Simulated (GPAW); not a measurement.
# TiNi (P4/mmm) in GPAW: notebook, part 2 of 2

GPAW 26.7.0. The steps go on from the part before.

## Step 3: Single point, r2SCAN, collinear spin, ferromagnetic start

run.py

```python
from ase.dft.bandgap import bandgap
from ase.io import read, write
from ase.units import GPa
from gpaw import GPAW, PW

atoms = read('TiNi.xyz')
atoms.set_initial_magnetic_moments([1.0, 1.0])

calc = GPAW(mode=PW(600),
            xc='MGGA_X_R2SCAN+MGGA_C_R2SCAN',
            kpts={'size': (6, 6, 5), 'gamma': True},
            occupations={'name': 'fermi-dirac', 'width': 0.05},
            nbands=27,
            convergence={'density': 1e-05, 'energy': 1e-05},
            maxiter=150,
            txt='gpaw.txt')
atoms.calc = calc
energy = atoms.get_potential_energy()
forces = atoms.get_forces()
stress = atoms.get_stress()
calc.write('gs.gpw')
write('result.traj', atoms)
print(f'Energy: {energy:.6f} eV')
print('Forces (eV/A):')
print(forces.round(4))
print('Stress (GPa):', (stress / GPa).round(3))
print('Moments:', calc.get_magnetic_moments().round(3))
print('Fermi level:', round(calc.get_fermi_level(), 4), 'eV')
print(f'Gap: {bandgap(calc)[0]:.4f} eV, direct: {bandgap(calc, direct=True)[0]:.4f} eV')
```

TiNi.xyz

```xyz
2
Lattice="2.7358030000 0.0000000000 0.0000000000 0.0000000000 2.7358030000 0.0000000000 0.0000000000 0.0000000000 3.5814100000" Properties=species:S:1:pos:R:3 pbc="T T T"
Ni     0.0000000000      0.0000000000      0.0000000000
Ti     1.3679015000      1.3679015000      1.7907050000
```

Potentials or basis: GPAW PAW data sets (gpaw-data 1.2.1), pw.

Launch:

```sh
$ OMP_NUM_THREADS=1 python run.py
```

Hardware: 1 thread of Intel Xeon 6975P-C (Granite Rapids), shared host.

Results (log left out):

```
Free energy            : -24.8774 eV
Pressure               : -0.7 GPa
Band gap on the k mesh : none (metal or under the smearing width)
Net moment             : 1.09 μB per cell
Site moments           : Ni +0.48; Ti +0.46 μB
```

Stress tensor (GPa, compression positive):
```
 0.94  0.00  0.00
 0.00  0.94  0.00
 0.00  0.00 -3.94
```

Levels at points of the mesh, in eV from the Fermi level:
Spin up:
| k point | band 11 | band 12 | band 13 | band 14 | band 15 | band 16 | band 17 | band 18 | band 19 | band 20 |
| --- | --- | --- | --- | --- | --- | --- | --- | --- | --- | --- |
| (0.00, 0.00, 0.00) | -2.23 | -2.23 | -1.56 | -0.93 | 0.34 | 2.84 | 2.84 | 3.48 | 3.75 | 12.05 |
| (0.50, 0.00, 0.00) | -2.85 | -2.07 | -1.86 | -1.01 | -0.69 | -0.12 | 1.59 | 2.56 | 5.03 | 11.67 |
| (0.50, 0.50, 0.00) | -3.69 | -1.49 | -0.33 | 1.99 | 1.99 | 2.00 | 2.00 | 2.36 | 3.90 | 9.57 |
Spin down:
| k point | band 10 | band 11 | band 12 | band 13 | band 14 | band 15 | band 16 | band 17 |
| --- | --- | --- | --- | --- | --- | --- | --- | --- |
| (0.00, 0.00, 0.00) | -3.04 | -1.84 | -1.84 | -1.31 | 0.57 | 1.25 | 3.37 | 3.37 |
| (0.50, 0.00, 0.00) | -2.51 | -2.24 | -1.84 | -1.47 | -0.58 | 0.24 | 0.92 | 1.92 |
| (0.50, 0.50, 0.00) | -3.34 | -3.34 | -0.04 | 0.57 | 2.13 | 2.13 | 2.53 | 2.53 |

Caveat: the k mesh is coarse (spacing up to 0.38 Å⁻¹), so the values aren't converged; the stock nickel data set gives pressures a few GPa off other programs; the PAW data sets were made with another functional, which shifts forces and pressure a little.

## Step 4: Single point, r2SCAN, collinear spin, random start

Edit run.py of step 3 so:

```diff
@@ -6,3 +6,3 @@
 atoms = read('TiNi.xyz')
-atoms.set_initial_magnetic_moments([1.0, 1.0])
+atoms.set_initial_magnetic_moments([-0.63, 1.02])
```

TiNi.xyz is that of step 3.

Launch:

```sh
$ OMP_NUM_THREADS=1 python run.py
```

It converged, with:

```yaml
Free_energy: -24.8774 eV
Pressure: -0.7 GPa
Band_gap_on_the_k_mesh: none (metal or under the smearing width)
Net_moment: 1.09 μB per cell
Site_moments: Ni +0.48; Ti +0.46 μB
```

Stress tensor (GPa, compression positive):
```
 0.94  0.00  0.00
 0.00  0.94  0.00
 0.00  0.00 -3.94
```

Levels at points of the mesh, in eV from the Fermi level:
Spin up:
```
           k point  band 13  band 14  band 15  band 16  band 17  band 18
(0.00, 0.00, 0.00)    -1.56    -0.93     0.34     2.84     2.84     3.48
(0.50, 0.00, 0.00)    -1.86    -1.01    -0.69    -0.12     1.59     2.56
(0.50, 0.50, 0.00)    -0.33     1.99     1.99     2.00     2.00     2.36
```
Spin down:
```
           k point  band 11  band 12  band 13  band 14  band 15  band 16
(0.00, 0.00, 0.00)    -1.84    -1.84    -1.31     0.57     1.25     3.37
(0.50, 0.00, 0.00)    -2.24    -1.84    -1.47    -0.58     0.24     0.92
(0.50, 0.50, 0.00)    -3.34    -0.05     0.57     2.13     2.13     2.53
```

Caveat: the k mesh is coarse (spacing up to 0.38 Å⁻¹), so the values aren't converged; the stock nickel data set gives pressures a few GPa off other programs; the PAW data sets were made with another functional, which shifts forces and pressure a little.

## Step 5: Single point, r2SCAN, collinear spin, ferromagnetic start

Edit run.py of step 4 so:

```diff
@@ -6,3 +6,3 @@
 atoms = read('TiNi.xyz')
-atoms.set_initial_magnetic_moments([-0.63, 1.02])
+atoms.set_initial_magnetic_moments([2.5, 2.5])
```

TiNi.xyz is that of step 4.

Launch:

```sh
$ OMP_NUM_THREADS=1 python run.py
```

Results (log left out):

```
Free energy            : -24.8774 eV
Pressure               : -0.7 GPa
Band gap on the k mesh : none (metal or under the smearing width)
Net moment             : 1.09 μB per cell
Site moments           : Ni +0.48; Ti +0.46 μB
```

Stress tensor (GPa, compression positive):
```
 0.94  0.00  0.00
 0.00  0.94  0.00
 0.00  0.00 -3.94
```

Levels at points of the mesh, in eV from the Fermi level:
Spin up:
```csv
k point,band 11,band 12,band 13,band 14,band 15,band 16,band 17,band 18,band 19,band 20
"(0.00, 0.00, 0.00)",-2.23,-2.23,-1.56,-0.93,0.34,2.84,2.84,3.48,3.75,12.05
"(0.50, 0.00, 0.00)",-2.85,-2.07,-1.86,-1.01,-0.69,-0.12,1.59,2.56,5.03,11.67
"(0.50, 0.50, 0.00)",-3.69,-1.49,-0.33,1.99,1.99,2.00,2.00,2.36,3.90,9.57
```
Spin down:
```csv
k point,band 11,band 12,band 13,band 14,band 15,band 16
"(0.00, 0.00, 0.00)",-1.84,-1.84,-1.31,0.57,1.25,3.37
"(0.50, 0.00, 0.00)",-2.24,-1.84,-1.47,-0.58,0.24,0.92
"(0.50, 0.50, 0.00)",-3.34,-0.04,0.57,2.13,2.13,2.53
```

Caveat: the k mesh is coarse (spacing up to 0.38 Å⁻¹), so the values aren't converged; the stock nickel data set gives pressures a few GPa off other programs; the PAW data sets were made with another functional, which shifts forces and pressure a little.

## Step 6: Single point, r2SCAN, collinear spin, antiferromagnetic start

Edit run.py of step 5 so:

```diff
@@ -6,3 +6,3 @@
 atoms = read('TiNi.xyz')
-atoms.set_initial_magnetic_moments([2.5, 2.5])
+atoms.set_initial_magnetic_moments([2.5, -2.5])
```

TiNi.xyz is that of step 5.

Potentials or basis: GPAW PAW data sets (gpaw-data 1.2.1), pw.

Launch:

```sh
$ OMP_NUM_THREADS=1 python run.py
```

gpaw.txt:

```text
__  _  _
 | _ |_)|_||  |
 |__||  | ||/\| - 26.7.0

Input parameters:
  mode=PW(ecut=600.0),
  convergence={'density': 1e-05, 'energy': 1e-05},
  kpts=MonkhorstPack(size=(6, 6, 5), gamma=True),
  maxiter=150,
  nbands=27,
  occupations=Occupations(name='fermi-dirac', width=0.05),
  xc=XC(name='MGGA_X_R2SCAN+MGGA_C_R2SCAN')

Diagonalizing LCAO Hamiltonian
Converting LCAO to pw mode
   .------.
  /|      |
 * |      |
 | |  Ti  |
 | .------.
 |/      /
 Ni-----*

Atoms  # Å, Bohr magnetons
|   | symbol |        x |        y |        z |    initial magnetic moments |
|---|--------|----------|----------|----------|-----------------------------|
| 0 |     Ni | 0.000000 | 0.000000 | 0.000000 | ( 0.0000,  0.0000,  2.5000) |
| 1 |     Ti | 1.367902 | 1.367902 | 1.790705 | ( 0.0000,  0.0000, -2.5000) |
[... 214 lines left out ...]
|------------|---------------|-----------|---------------|-----------|
|          0 |       -56.671 |     1.000 |       -57.374 |     1.000 |
|        ... |               |           |               |           |
|          6 |       -24.611 |     1.000 |       -25.333 |     1.000 |
|          7 |         0.994 |     1.000 |         0.915 |     1.000 |
|          8 |         5.316 |     1.000 |         4.650 |     1.000 |
|          9 |         6.059 |     1.000 |         4.978 |     1.000 |
|         10 |         7.253 |     1.000 |         6.867 |     1.000 |
|         11 |         7.253 |     1.000 |         6.867 |     1.000 |
|         12 |         7.789 |     1.000 |         7.531 |     1.000 |
|         13 |         9.662 |     0.000 |         8.166 |     1.000 |
|         14 |        10.343 |     0.000 |         9.439 |     0.001 |
|         15 |        12.462 |     0.000 |        11.933 |     0.000 |
|         16 |        12.462 |     0.000 |        11.933 |     0.000 |
|         17 |        12.901 |     0.000 |        12.578 |     0.000 |
|         18 |        13.002 |     0.000 |        12.843 |     0.000 |
|         19 |        21.600 |     0.000 |        21.142 |     0.000 |
|         20 |        21.801 |     0.000 |        21.573 |     0.000 |
|        ... |               |           |               |           |
|         26 |        33.422 |     0.000 |        33.104 |     0.000 |

No gap
No difference between direct/indirect transitions

Forces  # eV/Ang
|       x |       y |       z |
|---------|---------|---------|
| 0.00000 | 0.00000 | 0.00000 |  # Ni   0
| 0.00000 | 0.00000 | 0.00000 |  # Ti   1

Stress tensor  # eV/Ang^3
|         x |         y |        z |
|-----------|-----------|----------|
| -0.005854 |  0.000000 | 0.000000 |
|  0.000000 | -0.005854 | 0.000000 |
|  0.000000 |  0.000000 | 0.024583 |

# Writing to gs.gpw (mode='')
```

stdout:

```text
Energy: -24.871485 eV
Forces (eV/A):
[[0. 0. 0.]
 [0. 0. 0.]]
Stress (GPa): [-0.938 -0.938  3.939  0.     0.     0.   ]
Moments: [-0.475 -0.463]
Fermi level: 9.0946 eV
Gap: 0.0000 eV, direct: 0.0000 eV
```

Results:

```yaml
Free_energy: -24.8774 eV
Pressure: -0.7 GPa
Band_gap_on_the_k_mesh: none (metal or under the smearing width)
Net_moment: -1.09 μB per cell
Site_moments: Ni -0.48; Ti -0.46 μB
```

Levels at points of the mesh, in eV from the Fermi level:
Spin up:
| k point | band 9 | band 10 | band 11 | band 12 | band 13 | band 14 | band 15 | band 16 | band 17 | band 18 |
| --- | --- | --- | --- | --- | --- | --- | --- | --- | --- | --- |
| (0.00, 0.00, 0.00) | -3.78 | -3.04 | -1.84 | -1.84 | -1.31 | 0.57 | 1.25 | 3.37 | 3.37 | 3.81 |
| (0.50, 0.00, 0.00) | -3.18 | -2.51 | -2.24 | -1.84 | -1.47 | -0.58 | 0.24 | 0.92 | 1.92 | 3.09 |
| (0.50, 0.50, 0.00) | -3.95 | -3.34 | -3.34 | -0.05 | 0.57 | 2.13 | 2.13 | 2.53 | 2.53 | 2.83 |
Spin down:
| k point | band 11 | band 12 | band 13 | band 14 | band 15 | band 16 | band 17 | band 18 | band 19 | band 20 |
| --- | --- | --- | --- | --- | --- | --- | --- | --- | --- | --- |
| (0.00, 0.00, 0.00) | -2.23 | -2.23 | -1.56 | -0.93 | 0.34 | 2.84 | 2.84 | 3.48 | 3.75 | 12.05 |
| (0.50, 0.00, 0.00) | -2.85 | -2.07 | -1.86 | -1.01 | -0.69 | -0.12 | 1.59 | 2.56 | 5.03 | 11.67 |
| (0.50, 0.50, 0.00) | -3.69 | -1.49 | -0.33 | 1.99 | 1.99 | 2.00 | 2.00 | 2.36 | 3.90 | 9.57 |

Caveat: the k mesh is coarse (spacing up to 0.38 Å⁻¹), so the values aren't converged; the stock nickel data set gives pressures a few GPa off other programs; the PAW data sets were made with another functional, which shifts forces and pressure a little.

## Step 7: Summary

```tsv
spin	gap on the mesh (eV)	pressure (GPa)	moment (μB)
off	none	-2.4	-
collinear, ferromagnetic start	none	-0.7	1.09
collinear, random start	none	-0.7	1.09
collinear, antiferromagnetic start	none	-0.7	1.09
```

Alike in all rows: task single point; level r2SCAN; potentials or basis GPAW PAW data sets (gpaw-data 1.2.1), pw; cell as given; k mesh 6 × 6 × 5; cutoff (eV) 600; smearing fermi-dirac 0.05 eV; the mesh is coarse, so values aren't converged.

Caveats: all runs use coarse meshes; the stock nickel data set gives pressures a few GPa off other programs; the PAW data sets were made with another functional, which shifts forces and pressure a little.

Absolute energies hang on the potentials; compare differences alone.
